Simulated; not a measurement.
BaO, DFT, PBE, PAW with the program's default frozen-core files, scalar-relativistic, run on 1 thread of Arm Neoverse V1 on a shared host.

The cell is COD entry 5910030, as deposited and not checked against the literature; nothing was relaxed. It differs from other determinations. The listed cell was then made from it by scaling, straining or moving an atom.

Command: `dft run input.yaml --threads 1 --pin off --max-ram 3072MiB --backend cpu --events-out ev --progress --plain --runs-dir out`

```yaml
crystal:
  lattice:
    - [0.0, 2.7225, 2.75]
    - [2.7225, 0.0, 2.75]
    - [2.7225, 2.7225, 0.0]
  atoms:
    - { symbol: Ba, position: [0.0, 0.0, 0.0] }
    - { symbol: O, position: [0.5, 0.5, 0.5] }
kpoints:
  mp_grid: { grid: [8, 8, 8] }
scf:
  occupations: { method: fermi_dirac, width: 0.02 }
hamiltonian:
  xc: pbe
  pseudopotentials: { kind: paw }
output:
  forces: true
  stress: true
  eigenvalues: true
  efg: { contact_densities: true }
```

Problem. How large is the problem that the program sets up?

Solution. 59 irreducible k-points, 805 plane waves at Γ, 12 bands.

Problem. About how long does it take, and how much memory does it use?

Solution. 4 s of wall time for 7 SCF iterations, with a peak of 0.37 GiB. Times on shared machines scatter by tens of per cent.

Problem. And the same cell and mesh by all-electron PAW (datasets made for this crystal), asked for forces, stress, eigenvalues, efg, on the same hardware?

Solution. 9.1 s, peak memory 0.47 GiB.
